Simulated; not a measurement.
A plane-wave DFT run (scalar-relativistic PAW potentials unless the input names others): input and command.

```yaml
crystal:
  lattice:
    - [0.0, -3.9680551249, 0.0]
    - [0.2747307082, 0.0, -5.6051095939]
    - [11.9615887479, 0.0, -0.8100543517]
  atoms:
    - { symbol: Ag, position: [0.75, 0.5620880409, 0.750099182] }
    - { symbol: Ag, position: [0.75, 0.7287547076, 0.0834325153] }
    - { symbol: Ag, position: [0.75, 0.6454213742, 0.4167658486] }
    - { symbol: Ag, position: [0.25, 0.0212536258, 0.9165341514] }
    - { symbol: Ag, position: [0.25, 0.1879202924, 0.2498674847] }
    - { symbol: Ag, position: [0.25, 0.1045869591, 0.583200818] }
    - { symbol: Cl, position: [0.25, 0.521131814, 0.9166318913] }
    - { symbol: Cl, position: [0.25, 0.6877984806, 0.2499652247] }
    - { symbol: Cl, position: [0.25, 0.6044651473, 0.583298558] }
    - { symbol: Cl, position: [0.75, 0.0622098527, 0.750001442] }
    - { symbol: Cl, position: [0.75, 0.2288765194, 0.0833347753] }
    - { symbol: Cl, position: [0.75, 0.145543186, 0.4166681087] }
basis:
  ecutwfc: 420
kpoints:
  mp_grid: { grid: [1, 1, 1] }
hamiltonian:
  xc: pbe
scf:
  occupations: { method: gaussian, width: 0.05 }
  max_iter: 75
output:
  forces: true
  eigenvalues: true
  stress: true
```

```bash
dft run input.yaml --threads 2 --pin off --max-ram 5120MiB --backend cpu --events-out ev --progress --plain --runs-dir out
```

Abridged log:
```
Basis set: ecut = 420 eV, 5151 PW (Γ), exchange–correlation on 54×80×162 points (8 copies of the dense FFT grid, shifted against one another)
Bands: 94, of which v1, the nominal top of the filled ones, is band 78 counted from 1 (77 counted from 0)
Symmetry: 4 space group operations
k-points: 1
SCF iter   1: F=—  HF=-52024.002714 eV  |F-HF|=—  |Δ(HF+E_count)|=         —  Δρ=2.02e-2  dr2=9.31e-1  ethr=1.77e-3  ⟨swp⟩=5.0  Hψ=287  notcnv=0  defer=9
SCF iter   2: F=—  HF=-52023.813887 eV  |F-HF|=—  |Δ(HF+E_count)|=   1.89e-1  Δρ=1.06e-2  dr2=2.37e-1  ethr=5.97e-4  ⟨swp⟩=2.0  Hψ=115  notcnv=0  defer=10
SCF iter   3: F=—  HF=-52023.788514 eV  |F-HF|=—  |Δ(HF+E_count)|=   2.54e-2  Δρ=2.42e-3  dr2=1.85e-2  ethr=1.52e-4  ⟨swp⟩=2.0  Hψ=144  notcnv=0  defer=6
automatic band count: iteration 3 solves 90 bands in place of 94: the levels show a gap, and the empty bands left out lie too high to hold charge; the band table lists the bands solved (type scf.n_extra_bands for more)
SCF iter   4: F=—  HF=-52023.795940 eV  |F-HF|=—  |Δ(HF+E_count)|=   7.43e-3  Δρ=9.29e-4  dr2=2.64e-3  ethr=1.19e-5  ⟨swp⟩=2.0  Hψ=144  notcnv=0  defer=6
SCF iter   5: F=—  HF=-52023.798191 eV  |F-HF|=—  |Δ(HF+E_count)|=   2.25e-3  Δρ=2.86e-4  dr2=2.14e-4  ethr=1.69e-6  ⟨swp⟩=2.0  Hψ=138  notcnv=0  defer=6
SCF iter   6: F=—  HF=-52023.798305 eV  |F-HF|=—  |Δ(HF+E_count)|=   1.13e-4  Δρ=7.85e-5  dr2=1.66e-5  ethr=1.37e-7  ⟨swp⟩=2.0  Hψ=154  notcnv=0  defer=6
SCF iter   7: F=—  HF=-52023.798298 eV  |F-HF|=—  |Δ(HF+E_count)|=   6.67e-6  Δρ=4.86e-5  dr2=5.08e-6  ethr=1.07e-8  ⟨swp⟩=2.0  Hψ=166  notcnv=0  defer=6
SCF iter   8: F=—  HF=-52023.798298 eV  |F-HF|=—  |Δ(HF+E_count)|=   5.26e-7  Δρ=7.13e-6  dr2=1.25e-7  ethr=3.25e-9  ⟨swp⟩=2.0  Hψ=155  notcnv=0  defer=6
SCF iter   9: F=-52023.798298 eV  HF=-52023.798298 eV  |F-HF|=8.61e-9  |Δ(HF+E_count)|=   1.24e-7  Δρ=1.78e-6  dr2=9.80e-9  ethr=6.41e-11  ⟨swp⟩=10.0  Hψ=383  notcnv=0
SCF 1 converged in 9 iterations: F = -52023.798298 eV  dr2 = 9.80e-9
SCF converged after 9 iterations
Free energy (F): -52023.798298 eV
Harris-Foulkes:  -52023.798298 eV  (|F-HF|=8.61e-9)
Internal energy: -52023.798298 eV  (E = F + TS)
E sigma→0 (E₀):  -52023.798298 eV
Fermi energy:    7.696967 eV
--- Forces (eV/Å), atoms counted from 1 ---
  atom   1  Ag     0.12369297     0.00000000    -0.02843119
  atom   2  Ag    -0.58388636     0.00000000     0.24075163
  atom   3  Ag     0.01684528     0.00000000    -0.00356362
  atom   4  Ag     0.58388636     0.00000000    -0.24075163
  atom   5  Ag    -0.12369297     0.00000000     0.02843119
  atom   6  Ag    -0.01684528     0.00000000     0.00356362
  atom   7  Cl     0.04498352     0.00000000    -0.67110714
  atom   8  Cl    -0.05294180     0.00000000    -0.01325765
  atom   9  Cl    -0.07114894     0.00000000     0.00233002
  atom  10  Cl     0.05294180     0.00000000     0.01325765
  atom  11  Cl    -0.04498352     0.00000000     0.67110714
  atom  12  Cl     0.07114894     0.00000000    -0.00233002
--- Stress (GPa, compression-positive) ---
        1.163649       0.000000       1.553092
        0.000000      -1.137189       0.000000
        1.553092       0.000000      -7.280047
  P = ⅓ Tr σ = -2.4179 GPa (-24.179 kbar)
```

Question: Find the fault.

Answer: The fault is one k-point for a small cell (kpoints.mp_grid.grid: [7, 5, 3] → [1, 1, 1], the first being the value of the sound run). Setting it back cures it. The run converged all the same, with an energy at zero smearing 87.35 meV/atom above the reference's, pressure -2.42 GPa, largest force 0.673 eV/Å, gap on the mesh 0.61 eV, so convergence alone doesn't show that an input is right. A reference run from the same start on usual settings converged with pressure -0.47 GPa, largest force 1.009 eV/Å, gap on the mesh 0.57 eV.

Time: 1.3 s on 2 threads of Arm Neoverse V1 (shared host), peak memory 0.37 GiB.